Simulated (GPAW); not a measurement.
Here is a GPAW 26.7.0 calculation.

run.py

```python
from ase.dft.bandgap import bandgap
from ase.io import read, write
from ase.units import GPa
from gpaw import GPAW, PW, setup_paths

setup_paths.insert(0, '.')

atoms = read('AgI.xyz')

calc = GPAW(mode=PW(600),
            xc='PBEsol',
            kpts={'size': (8, 8, 8), 'gamma': True},
            occupations={'name': 'methfessel-paxton', 'order': 0, 'width': 0.05},
            nbands=23,
            convergence={'density': 1e-05, 'energy': 1e-05},
            maxiter=150,
            txt='gpaw.txt')
atoms.calc = calc
energy = atoms.get_potential_energy()
forces = atoms.get_forces()
stress = atoms.get_stress()
calc.write('gs.gpw')
write('result.traj', atoms)
print(f'Energy: {energy:.6f} eV')
print('Forces (eV/A):')
print(forces.round(4))
print('Stress (GPa):', (stress / GPa).round(3))
print('Fermi level:', round(calc.get_fermi_level(), 4), 'eV')
print(f'Gap: {bandgap(calc)[0]:.4f} eV, direct: {bandgap(calc, direct=True)[0]:.4f} eV')
```

Contents of AgI.xyz:

```xyz
2
Lattice="0.0000000000 3.0845000000 3.0845000000 3.0845000000 0.0000000000 3.0845000000 3.0845000000 3.0845000000 0.0000000000" Properties=species:S:1:pos:R:3 pbc="T T T"
I      3.0845000000      3.0845000000      3.0845000000
Ag     0.0000000000      0.0000000000      0.0000000000
```

Potentials or basis: PAW data sets generated in the run's folder for this functional, pw.

Launch:

```bash
$ gpaw-setup -f PBEsol Ag I
$ OMP_NUM_THREADS=1 python run.py
```

Task: Predict the band gap on the k mesh.

Result: 0.62 eV, indirect (least direct gap 2.14 eV).

Task: What does it give for the pressure?

Result: -3.1 GPa.

Caveat: spin-orbit coupling is left out, which moves the levels of the heavy elements. A k mesh can miss the band edges.

The PBEsol single point behind this (2 atoms in its input) took 24 s on one thread of Arm Neoverse V1. The host was shared, so the time is rough.
